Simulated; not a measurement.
## Calculated ⁹⁷Mo nuclear quadrupole resonance for Mo3Se4

Cell: a computed structure from the Materials Project (it need not be an observed phase), atoms as given.

Space group R-3:H (No. 148); a = 9.6864, c = 11.3579 Å, γ = 120.00°.

```
site  Wyckoff  site symmetry       x       y       z
  Mo      18f              1  0.9812  0.1509  0.6046
 Se7       6c             3.  0.0000  0.0000  0.7836
 Se9      18f              1  0.2894  0.3255  0.5825
```

One atom of each set is listed; the run and its k-mesh use a cell of 14 atoms with edges of 6.75, 6.75, 6.75 Å.

Computed with an electronic-structure code: DFT, r2SCAN, plane waves and PAW (field gradients read without the response of the frozen cores, which leaves them typically 4 to 6 % off), scalar-relativistic, 500 eV cutoff, Γ-centred 5×5×5 k-points, Fermi–Dirac smearing 0.05 eV.

⁹⁷Mo: I = 5/2, Q = 255.0 mb (year-2017 value). Static lattice, zero field.

(1) At which frequencies do the ⁹⁷Mo NQR lines lie?

(2) And for 95Mo (I = 5/2, Q = -22.00 mb) on Mo?

Results:

(1) For I = 5/2 and η = 0 the lines are 3|C_Q|/20 and twice that; η pulls their ratio below 2. At large η the states mix, and weaker lines appear at sums of the main ones; lines under 5 % of the strongest are left out.

```json
{"site": "Mo", "atoms": "6", "V_zz (10²¹ V/m²)": "2.76", "C_Q (MHz)": "17.0", "η": "0.84", "line frequencies (MHz)": "4.05, 4.61, 8.66"}
```

(2) C_Q scales with Q to -1.47 MHz, with lines at 0.349, 0.398, 0.747 MHz.

The largest force is 0.6 eV/Å, so the atoms aren't at the calculated equilibrium and relaxing them would move these values. The run finds no gap above 0.1 eV (a metal, or nearly one), so the gradients can move by 10 % or more with the k-mesh. Without spin–orbit coupling (the program notes it for Mo) the gradients can shift by some per cent, and by up to a factor of two, as the program warns.

The run behind this (14 atoms in its input) took 75 s of wall time on one thread of AMD EPYC 9R14 (Zen 4), with a peak memory of 1.5 GiB. The command was `dft run input.yaml --threads 1 --pin off --max-ram 3072MiB --backend cpu --events-out ev --progress --plain --runs-dir out`. The host was shared with other jobs. The program was a development build.
